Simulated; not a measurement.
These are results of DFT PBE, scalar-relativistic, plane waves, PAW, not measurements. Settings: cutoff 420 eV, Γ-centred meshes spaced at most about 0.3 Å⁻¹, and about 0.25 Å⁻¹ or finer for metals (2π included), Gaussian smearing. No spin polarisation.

All energies are static (0 K, no zero-point motion).

Question: Order these relaxed structures of Be2Re by energy, lowest first, with the energy over the lowest of them.
A.

```xyz
3
Lattice="-1.3728 1.3728 4.1513 1.3728 -1.3728 4.1513 1.3728 1.3728 -4.1513" Properties=species:S:1:pos:R:3 pbc="T T T"
Be    0.0000    0.0000    5.6771
Be    0.0000    0.0000    2.6254
Re    0.0000    0.0000    0.0000
```

B.

```xyz
6
Lattice="0.0000 3.0916 3.0916 3.0916 0.0000 3.0916 3.0916 3.0916 0.0000" Properties=species:S:1:pos:R:3 pbc="T T T"
Be    0.7729    0.7729    0.7729
Be    2.3187    2.3187    0.7729
Be    2.3187    0.7729    2.3187
Be    0.7729    2.3187    2.3187
Re    3.0916    3.0916    3.0916
Re    4.6375    4.6375    4.6375
```

Answer: B (0 meV/atom), A (467 meV/atom). Forms: B cubic Laves (C15) type, Fd-3m; A MoSi2 (C11b) type, I4/mmm. Counting all near atoms (those within 1.25 times the shortest distance at each site; a plus sign parts nearer from farther groups): B has Be 6+6, Re 16; A has Be 4+9, Re 14. Both come from invented guesses. Shaken at random and relaxed again, B came back. The lowest form computed isn't among them: it has the hexagonal Laves (C14) type, space group P6_3/mmc (No. 194), 9.9 Å³/atom, is reached from a Materials Project cell and lies 10 meV/atom below the best shown.

Spin–orbit coupling, which can matter for Re, is left out. Cells without such a test can be saddle points. Some candidate types were left out of the draw beforehand, so a known form may be missing.
